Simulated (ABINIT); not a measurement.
TlI:

```
Tl I
1.0
     4.19800    0.00000    0.00000
     0.00000    4.19800    0.00000
     0.00000    0.00000    4.19800
Tl I
1 1
Direct
  0.00000 0.00000 0.00000
  0.50000 0.50000 0.50000
```

* Program: ABINIT 10.8.3 (patched build)
* Task: single point
* Functional: PBEsol
* Potentials or basis: PseudoDojo NC SR PBEsol v0.4.1 standard
* Cutoff: 952 eV
* k mesh: 6 × 6 × 6
* Occupations: fermi-dirac, width 0.05 eV
* Spin: no spin polarisation

On this cell: pressure -0.9 GPa; largest force zero by symmetry; band gap on the k mesh 1.52 eV, indirect (least direct gap 1.87 eV).

The same run follows on a disturbed copy (atoms moved at random, drawn with an rms of 0.05 Å):

```
Tl I
1.0
     4.19800    0.00000    0.00000
     0.00000    4.19800    0.00000
     0.00000    0.00000    4.19800
Tl I
1 1
Direct
  0.99900 0.99330 0.00599
  0.49893 0.50474 0.49473
```

**Question.** What changes?

**Answer.** The energy moves by +0.1 meV/atom; pressure -0.9 GPa; largest force 0.008 eV/Å; band gap on the k mesh 1.52 eV, indirect (least direct gap 1.87 eV).

Forces in eV/Å, atoms in the order of the input:
```
Tl   0.000  0.005 -0.005
I    0.000 -0.005  0.005
```

Caveats: spin-orbit coupling is left out, which as a rule narrows the gap of such compounds by several tenths of an eV.

A k mesh can miss the band edges.

Run times: of two timed runs behind this (PBEsol single point; inputs of 2 atoms), the shorter took 20 s of wall time and the longer 1.9 min, on 4 MPI ranks of AMD EPYC 7R43 (Zen 3). Launch command: `mpirun --bind-to none -np 4 abinit run.abi > log 2>&1`. The hosts were shared with other jobs, which can slow a run.
